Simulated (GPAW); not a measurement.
The system is TiO2.

```
Ti O
1.0
     4.59984    0.00000    0.00000
     0.00000    4.59984    0.00000
     0.00000    0.00000    2.95921
Ti O
2 4
Direct
  0.00000 0.00000 0.50000
  0.50000 0.50000 0.00000
  0.30432 0.30432 0.50000
  0.19568 0.80432 0.00000
  0.80432 0.19568 0.00000
  0.69568 0.69568 0.50000
```

The cell is a database's computed one.

- Program: GPAW 26.7.0
- Task: relaxation of cell and atoms
- Functional: PW91
- Potentials or basis: PAW data sets generated in the run's folder for this functional
- Cutoff: 800 eV
- Basis: pw
- k mesh: 4 × 4 × 6
- Occupations: fermi-dirac, width 0.05 eV
- Spin: no spin polarisation

At the start: pressure 4.5 GPa; volume 10.44 Å³/atom.

Q: How do energy, volume and symmetry change on relaxing?

A: Over 7 steps the energy falls by 3.4 meV/atom and the volume is 10.65 Å³/atom (+2.0 %); space group P4_2/mnm (No. 136, to 0.05 Å).

The path:
```
step  energy change (eV)  largest force (eV/Å)  pressure (GPa)  volume (Å³)
   1              0.0000                0.0216            4.52        62.61
   2             -0.0038                0.0051            3.98        62.74
   3             -0.0190                0.0815            0.19        63.74
   4             -0.0195                0.0636            0.00        63.81
   5             -0.0204                0.0010           -0.14        63.91
   6             -0.0205                0.0121           -0.07        63.90
   7             -0.0206                0.0267            0.07        63.88
```

Final structure:
```
Ti O
1.0
     4.63512    0.00000    0.00000
     0.00000    4.63512    0.00000
     0.00000    0.00000    2.97329
Ti O
2 4
Direct
  0.00000 0.00000 0.50000
  0.50000 0.50000 0.00000
  0.30508 0.30508 0.50000
  0.19492 0.80508 0.00000
  0.80508 0.19492 0.00000
  0.69492 0.69492 0.50000
```

Caveat: the k mesh is coarse; the real-space grid changes only in steps as the cell moves.

Time and hardware: the PW91 cell relaxation behind this (6 atoms in its input) took 7.2 min on one thread of Arm Neoverse V1. The host was shared with other jobs.
